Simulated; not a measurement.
Geometry optimisation: input, command and trajectory.

```yaml
crystal:
  lattice:
    - [3.8281774612, 0.0, 0.0]
    - [0.0, 3.8281774612, 0.0]
    - [0.0, 0.0, 8.5873571745]
  atoms:
    - { symbol: Cu, position: [0.0, 0.0, 0.5] }
    - { symbol: Cu, position: [0.5, 0.5, 0.5] }
    - { symbol: Bi, position: [0.0, 0.5, 0.8545965229] }
    - { symbol: Bi, position: [0.5, 0.0, 0.1454034771] }
    - { symbol: Se, position: [0.5, 0.0, 0.6790904978] }
    - { symbol: Se, position: [0.0, 0.5, 0.3209095022] }
    - { symbol: O, position: [0.5, 0.5, 0.0] }
    - { symbol: O, position: [0.0, 0.0, 0.0] }
basis:
  ecutwfc: 420
kpoints:
  mp_grid: { grid: [10, 10, 4] }
hamiltonian:
  xc: pbe
  hubbard: { sites: [{ species: Cu, l: d, u_eff: 4.0 }] }
scf:
  occupations: { method: gaussian, width: 0.02 }
output:
  forces: true
  stress: true
  eigenvalues: true
relax:
  adjacent_minimum: "off"
  f_tol: 0.01
  max_steps: 30
  cell: { stress_tol: 0.1, fix: [volume] }
```

```bash
dft run input.yaml --threads 2 --pin off --max-ram 5120MiB --backend cpu --events-out ev --progress --plain --runs-dir out
```

Computed with an electronic-structure code, DFT PBE+U, scalar-relativistic, plane waves, PAW.

The volume is held at 0.88 times that of the relaxed cell.

Of 4 frames 3 are shown, positions in Å and forces in eV/Å; the SCF threshold varies from step to step. Steps run on the plane waves of an earlier cell, with a Pulay correction in the pressure. The basis is chosen afresh for the last frame, the zero of the energies, and at times for earlier ones too; energy and pressure step there, also at an unchanged geometry.

```xyz
8
Lattice="3.8282 0.0000 0.0000 0.0000 3.8282 0.0000 0.0000 0.0000 8.5874" Properties=species:S:1:pos:R:3:forces:R:3 pbc="T T T" step=1 free_energy_over_end_meV_per_atom=1.36 pressure_GPa=13.82
Cu    0.0000    0.0000    4.2937    0.0000    0.0000    0.0000
Cu    1.9141    1.9141    4.2937    0.0000    0.0000    0.0000
Bi    0.0000    1.9141    7.3387    0.0000    0.0000   -0.3857
Bi    1.9141    0.0000    1.2486    0.0000    0.0000    0.3857
Se    1.9141    0.0000    5.8316    0.0000    0.0000    0.1423
Se    0.0000    1.9141    2.7558    0.0000    0.0000   -0.1423
O     1.9141    1.9141    0.0000    0.0000    0.0000    0.0000
O     0.0000    0.0000    0.0000    0.0000    0.0000    0.0000
8
Lattice="3.8436 0.0000 0.0000 0.0000 3.8436 0.0000 0.0000 0.0000 8.5185" Properties=species:S:1:pos:R:3:forces:R:3 pbc="T T T" step=2 free_energy_over_end_meV_per_atom=1.34 pressure_GPa=12.37
Cu    0.0000    0.0000    4.2593    0.0000    0.0000    0.0000
Cu    1.9218    1.9218    4.2593    0.0000    0.0000    0.0000
Bi    0.0000    1.9218    7.2373    0.0000    0.0000    0.4614
Bi    1.9218    0.0000    1.2812    0.0000    0.0000   -0.4614
Se    1.9218    0.0000    5.7993    0.0000    0.0000   -0.0669
Se    0.0000    1.9218    2.7193    0.0000    0.0000    0.0669
O     1.9218    1.9218    0.0000    0.0000    0.0000    0.0000
O     0.0000    0.0000    0.0000    0.0000    0.0000    0.0000
8
Lattice="3.8455 0.0000 0.0000 0.0000 3.8455 0.0000 0.0000 0.0000 8.5102" Properties=species:S:1:pos:R:3:forces:R:3 pbc="T T T" step=4 free_energy_over_end_meV_per_atom=0.00 pressure_GPa=12.96
Cu    0.0000    0.0000    4.2551    0.0000    0.0000    0.0000
Cu    1.9227    1.9227    4.2551    0.0000    0.0000    0.0000
Bi    0.0000    1.9227    7.2521    0.0000    0.0000    0.0060
Bi    1.9227    0.0000    1.2581    0.0000    0.0000   -0.0060
Se    1.9227    0.0000    5.7915    0.0000    0.0000   -0.0083
Se    0.0000    1.9227    2.7186    0.0000    0.0000    0.0083
O     1.9227    1.9227    0.0000    0.0000    0.0000    0.0000
O     0.0000    0.0000    0.0000    0.0000    0.0000    0.0000
```

The run took 32 s on 2 threads of AMD EPYC 9R45 96-Core Processor (Zen 5), with other jobs on the host, peak memory 1.1 GiB.

Spin–orbit coupling is left out, which can shift energies with elements as heavy as these.